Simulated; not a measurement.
Here is a calculation.

input.yaml

```yaml
crystal:
  lattice:
    - [0.0, 2.648456, 2.648456]
    - [2.648456, 0.0, 2.648456]
    - [2.648456, 2.648456, 0.0]
  atoms:
    - { symbol: As, position: [0.0, 0.0, 0.0] }
    - { symbol: Al, position: [0.5, 0.5, 0.5] }
hamiltonian:
  xc: pbe
  pseudopotentials: { kind: paw }
kpoints:
  mp_grid: { grid: [7, 7, 7] }
scf:
  occupations: { method: fermi_dirac, width: 0.05 }
phonons:
  method: dfpt
```

Potentials or basis: built-in PAW.

Run with:

```sh
$ dft run input.yaml --threads 2 --pin off --max-ram 5632MiB --backend cpu --events-out ev --progress --plain --runs-dir out
```

(1) Estimate the highest phonon frequency at Γ.

(2) What does it give for the band gap on the k mesh?

Answers

(1) 176 cm⁻¹.

(2) none (metal or under the smearing width).

Run time: the PBE phonon run behind this took 3.6 s of wall time on 2 threads of Arm Neoverse V1, with a peak memory of 0.34 GiB. The host was shared with other jobs. The program was a development build.
